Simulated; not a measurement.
A run of the program:

File input.yaml:

```yaml
crystal:
  lattice:
    - [2.9351665953, 0.0, 0.0]
    - [-1.4675832977, 2.5419288359, 0.0]
    - [0.0, 0.0, 4.69690505]
  atoms:
    - { symbol: Au, position: [0.6666666667, 0.3333333333, 0.0] }
    - { symbol: Ag, position: [0.0, 0.0, 0.5] }
hamiltonian:
  xc: r2scan
  pseudopotentials: { kind: paw }
kpoints:
  mp_grid: { grid: [10, 10, 6] }
scf:
  occupations: { method: fermi_dirac, width: 0.05 }
output:
  forces: true
  stress: true
  eigenvalues: true
  write_density: true
  write_potential: true
  elf: true
  volumetric_format: npy
relax:
  f_tol: 0.01
  max_steps: 40
  cell: { stress_tol: 0.05, p_target: 5.0 }
```

Potentials or basis: built-in PAW.

Run with:

```sh
$ dft run input.yaml --threads 2 --pin off --max-ram 5632MiB --backend cpu --events-out ev --progress --plain --runs-dir out
```

Hardware: 2 threads of Arm Neoverse V1, with other jobs on the host.

**Question.** How long does it take, and how much memory?

**Answer.** It took 38 s on 2 threads of Arm Neoverse V1, on a shared host, peak memory 0.46 GiB. Counts: scf iterations 47, plane waves 845, k points 56, bands 23, ion steps 7.
